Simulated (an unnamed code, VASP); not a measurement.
**Two plane-wave programs on BeTe**

```
CELL_PARAMETERS angstrom
0.00000 2.82847 2.82847
2.82847 0.00000 2.82847
2.82847 2.82847 0.00000
ATOMIC_POSITIONS crystal
Be 0.00000 0.00000 0.00000
Te 0.25000 0.25000 0.25000
```

Alike in both runs: functional r2SCAN; k mesh 8 × 8 × 8; occupations gaussian, width 0.02 eV; no spin polarisation.

The unnamed code relaxed the structure, and its values are those at the end. VASP's run is a single point on that final structure, the one shown.

|  | VASP | unnamed code |
| --- | --- | --- |
| version | VASP 6.6.1 | unnamed code |
| potentials or method | VASP PAW PBE potentials, release 64 (Be, Te) | scalar-relativistic, plane waves, PAW |
| plane-wave cutoff (eV) | 520 | 500 |
| valence electrons in the cell | 8 | 18 |

```tsv
	VASP	unnamed code	unnamed code less VASP
gap on the k mesh at the Fermi level (eV)	2.37	2.37	+0.006
least direct gap on the mesh (eV)	4.03	4.04	+0.010
pressure (GPa)	0.2	0.0	-0.16
```

The two sets of potentials don't hold the same shells in valence.

Caveats: the PAW data sets were made with another functional, which shifts forces and pressure a little (VASP); spin-orbit coupling is left out, which moves the levels of the heavy elements. A k mesh can miss the band edges. r2SCAN opens gaps a little over a GGA but as a rule still falls short of measured ones.

Run times:

- unnamed code: 33 s of wall time on 1 thread of an AMD EPYC (Zen 3), started by `dft run input.yaml --threads 1 --pin off --max-ram 2560MiB --backend cpu --events-out ev --progress --plain --runs-dir out`.

Each run was timed once on a host shared with other jobs, which can slow it. The unnamed code's time covers its whole relaxation, of 5 steps. The unnamed code was a development build. These times show the scale of the cost.
